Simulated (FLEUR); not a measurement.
**ScF3 under changes of volume**

One of the cells (16.150 Å³/atom); the others are scaled copies at fixed shape and fractional positions:

```
Sc F
1.0
     4.01245    0.00000    0.00000
     0.00000    4.01245    0.00000
     0.00000    0.00000    4.01245
Sc F
1 3
Direct
  0.00000 0.00000 0.00000
  0.00000 0.00000 0.50000
  0.00000 0.50000 0.00000
  0.50000 0.00000 0.00000
```

```yaml
Program: FLEUR MaX-R8.1 (later development tree)
Functional: LDA (Wigner correlation)
Potentials_or_basis: all-electron
Basis: FLAPW
Kmax: 5.08 1/bohr
k_mesh: 7 × 7 × 7
Occupations: fermi-dirac, width 0.05 eV
Spin: no spin polarisation
```

```tsv
volume (Å³/atom)	energy over the lowest point (meV/atom)	gap on the mesh (eV)
15.181	17.30	6.56
15.504	6.70	6.46
16.150	0.00	6.26
16.796	?	?
17.119	18.73	5.96
```

Task: What does the run at 16.796 Å³/atom give?

Result: Energy over the lowest point 9.00 meV/atom; gap on the mesh 6.06 eV.

Worked out: A Birch-Murnaghan fit of order 2 (a polynomial in V^(-2/3)) to the other rows has its minimum at 16.08 Å³/atom with B0 = V·E''(V) = 100 GPa. It gives 9.10 meV/atom at 16.796 Å³/atom, against the run's 9.00. A straight line through the other rows of the gap, of slope -5 eV per unit of ln V, gives 6.06 eV, against the run's 6.06.

Energies are extrapolated to zero smearing.

Caveats: an odd mesh through Γ misses points on the zone boundary, where band edges often lie.

Timing: 5 timed runs behind this (Wigner equation of state; inputs of 4 atoms) took 99 s to 1.8 min of wall time each (median 1.7 min), on one thread of Arm Neoverse V2. Launch command: `inpgen -f crystal.txt -profile fastHighL; fleur_MPI`. The hosts were shared with other jobs, which can slow a run.
